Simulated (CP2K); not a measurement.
The system is SiO2.

```
Si O
1.0
     6.93329    0.00000    0.00000
    -5.16163    4.62905    0.00000
    -2.36633   -1.74790    6.27821
Si O
4 8
Direct
  0.14340 0.89817 0.04157
  0.85660 0.10183 0.95843
  0.14340 0.60183 0.74523
  0.85660 0.39817 0.25477
  0.90569 0.90569 0.00000
  0.90569 0.40569 0.50000
  0.03390 0.70843 0.82547
  0.88296 0.20843 0.17453
  0.12464 0.73590 0.23008
  0.50582 0.89456 0.76992
  0.12464 0.39456 0.88874
  0.50582 0.23590 0.11126
```

Base run:

```yaml
Program: CP2K 2026.2
Functional: TASK
Potentials_or_basis: POTENTIAL_UZH Si GTH-PBE-q4, O GTH-PBE-q6; DZVP-MOLOPT-PBE-GTH basis
Density_cutoff: 11565 eV
k_mesh: 5 × 5 × 5
Occupations: fermi-dirac, width 0.05 eV
Spin: no spin polarisation
```

Its results: band gap on the k mesh 8.31 eV, indirect (least direct gap 8.57 eV); pressure 2.3 GPa; largest force 0.333 eV/Å.

Question: The run is repeated on the same cell with these changes: functional from TASK to PBEsol. What comes out?

Answer: Band gap on the k mesh 6.46 eV, indirect (least direct gap 6.73 eV); pressure 2.6 GPa; largest force 0.457 eV/Å.

TASK gives the wider gap, since meta-GGAs in the generalised Kohn-Sham scheme recover part of the derivative discontinuity.

Caveats: the potentials were made for another functional, which shifts forces and pressure; an odd mesh through Γ misses points on the zone boundary, where band edges often lie; the basis of atomic orbitals isn't converged, which shifts pressures, moduli and gaps.

Wall time of the runs with 12 atoms in the input: PBEsol single point, 74 s; TASK single point, 2.4 min. They ran on 2 MPI ranks of Arm Neoverse V1. Launch command: `OMP_NUM_THREADS=1 mpirun -n 2 cp2k.psmp -i sio2_scf.inp -o sio2_scf.out`. Each time covers all that its run computed. The hosts were shared with other jobs, which can slow a run.
